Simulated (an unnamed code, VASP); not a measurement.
## One calculation of P, two programs

INCAR

```
SYSTEM = P
ALGO = Normal
EDIFF = 1E-6
EDIFFG = -0.005
ENCUT = 600
GGA = PE
IBRION = 2
ISIF = 3
ISMEAR = 0
IVDW = 12
LASPH = .TRUE.
LCHARG = .FALSE.
LREAL = .FALSE.
LWAVE = .FALSE.
NELM = 100
NSW = 100
PREC = Accurate
SIGMA = 0.1
```

KPOINTS

```
k-points
0
G
  10 10 10
  0 0 0
```

POSCAR

```
P
1.0
    4.2729048574      0.0000000000      0.0000000000
    0.0000000000      4.2729048574      0.0000000000
    0.0000000000      0.0000000000      4.3780000000
P
1
Direct
    0.0000000000      0.0000000000      0.0000000000
```

Input for the unnamed code:

```yaml
crystal:
  lattice:
    - [4.2729048574, 0.0, 0.0]
    - [0.0, 4.2729048574, 0.0]
    - [0.0, 0.0, 4.378]
  atoms:
    - { symbol: P, position: [0.0, 0.0, 0.0] }
basis:
  ecutwfc: 420
kpoints:
  mp_grid: { grid: [10, 10, 10] }
hamiltonian:
  xc: pbe
  dispersion: d3bj
scf:
  occupations: { method: gaussian, width: 0.1 }
output:
  forces: true
  stress: true
  eigenvalues: true
relax:
  adjacent_minimum: "off"
  f_tol: 0.005
  max_steps: 80
  cell: { stress_tol: 0.05 }
```

This isn't the form of P at room conditions, which is orthorhombic.

Alike in both runs: task relaxation of cell and atoms; functional PBE; dispersion D3(BJ); k mesh 10 × 10 × 10; occupations gaussian, width 0.1 eV; no spin polarisation.

|  | VASP | unnamed code |
| --- | --- | --- |
| version | VASP 6.6.1 | unnamed code |
| potentials or method | VASP PAW PBE potentials, release 64 (P) | scalar-relativistic, plane waves, PAW |
| plane-wave cutoff (eV) | 600 | 420 |
| valence electrons in the cell | 5 | 5 |

```tsv
	VASP	unnamed code	unnamed code less VASP
gap on the k mesh at the Fermi level, each at its own relaxed structure (eV)	none	none	-
relaxed volume (Å³/atom)	13.92	13.95	+0.033
relaxed cell length with the largest relative difference (Å)	2.405	2.407	+0.0021
energy change over the relaxation (meV/atom)	-4568	-4561	+6.2
```

A gap of «none» marks a metal or a gap that the smearing closes.

Caveats: the volume moved by over 15 % (VASP); the volume moved by -83 % from the deposited cell, more than functionals usually miss; pairwise dispersion overbinds metals, which lowers pressure and volume.

Run times:

- unnamed code: 41 s of wall time on 1 thread of an Intel Xeon Platinum 8488C (Sapphire Rapids), started by `dft run input.yaml --threads 1 --pin off --max-ram 2560MiB --backend cpu --events-out ev --progress --plain --runs-dir out`.

Each time is that of a single run on a shared host, so it is rough. The unnamed code's time covers its whole relaxation, of 15 steps. The unnamed code was a development build.
